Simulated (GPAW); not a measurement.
## SnSe: relaxation of cell and atoms with PBEsol+D4

SnSe:

```
Sn Se
1.0
     0.00000    3.01000    3.01000
     3.01000    0.00000    3.01000
     3.01000    3.01000    0.00000
Sn Se
1 1
Direct
  0.00000 0.00000 0.00000
  0.50000 0.50000 0.50000
```

Measurements of this composition are mostly on another form, of space group No. 62.

- Program: GPAW 26.7.0
- Task: relaxation of cell and atoms
- Functional: PBEsol
- Dispersion: D4
- Potentials or basis: PAW data sets generated in the run's folder for this functional
- Cutoff: 600 eV
- Basis: pw
- k mesh: 8 × 8 × 8
- Occupations: fermi-dirac, width 0.05 eV
- Spin: no spin polarisation
- Maxiter: 150
- Optimizer: FIRE
- Fmax: 0.02 eV/Å
- Max steps: 40
- Convergence: density=1e-05 forces=0.0001

The relaxed volume is 25.52 Å³/atom. The relaxed cell is a = 4.164 Å, b = 4.164 Å, c = 4.164 Å, α = 60.00°, β = 60.00°, γ = 60.00°. The space group after relaxing (to 0.05 Å) is Fm-3m (No. 225), the energy gained by relaxing is 18.7 meV/atom and the ionic steps are 11. The pressure after relaxing is 0.1 GPa, the band gap on the k mesh is 0.75 eV, indirect (least direct gap 0.92 eV) and the dispersion energy per atom is -0.237 eV.

Step by step:
| step | energy change (eV) | largest force (eV/Å) | pressure (GPa) | volume (Å³) |
| --- | --- | --- | --- | --- |
| 1 | 0.0000 | 0.0000 | -3.29 | 54.54 |
| 2 | -0.0089 | 0.0000 | -2.94 | 54.09 |
| 3 | -0.0225 | 0.0000 | -2.20 | 53.24 |
| 4 | -0.0340 | 0.0000 | -1.10 | 52.11 |
| 5 | -0.0371 | 0.0000 | 0.29 | 50.88 |
| 6 | -0.0371 | 0.0000 | 0.28 | 50.89 |
| 7 | -0.0371 | 0.0000 | 0.26 | 50.91 |
| 8 | -0.0372 | 0.0000 | 0.23 | 50.93 |
| 9 | -0.0372 | 0.0000 | 0.19 | 50.96 |
| 10 | -0.0373 | 0.0000 | 0.15 | 51.00 |
| 11 | -0.0373 | 0.0000 | 0.10 | 51.04 |

Final structure:
```
Sn Se
1.0
     0.00000    2.94423    2.94423
     2.94423    0.00000    2.94423
     2.94423    2.94423    0.00000
Sn Se
1 1
Direct
  0.00000 0.00000 0.00000
  0.50000 0.50000 0.50000
```

Levels at points of the mesh, in eV from the valence-band top:
```tsv
k point	band 6	band 7	band 8	band 9	band 10	band 11	band 12	band 13	band 14	band 15
(0.00, 0.00, 0.00)	-14.25	-4.77	-2.29	-2.29	-2.29	4.63	4.63	4.63	5.83	5.83
(0.50, 0.00, 0.00)	-13.16	-8.33	-2.02	-2.02	-0.04	0.93	1.26	1.26	8.41	10.41
(0.50, 0.50, 0.00)	-12.81	-5.94	-5.88	-3.88	-3.88	2.79	5.79	5.79	6.45	10.79
(0.50, 0.50, 0.50)	-13.16	-8.33	-2.02	-2.02	-0.04	0.93	1.26	1.26	8.41	10.41
```

It took 5.4 min on 1 thread of Arm Neoverse V1 (shared host), peak memory 0.43 GiB.

Caveat: the real-space grid changes only in steps as the cell moves; spin-orbit coupling is left out, which moves the levels of the heavy elements. A k mesh can miss the band edges.
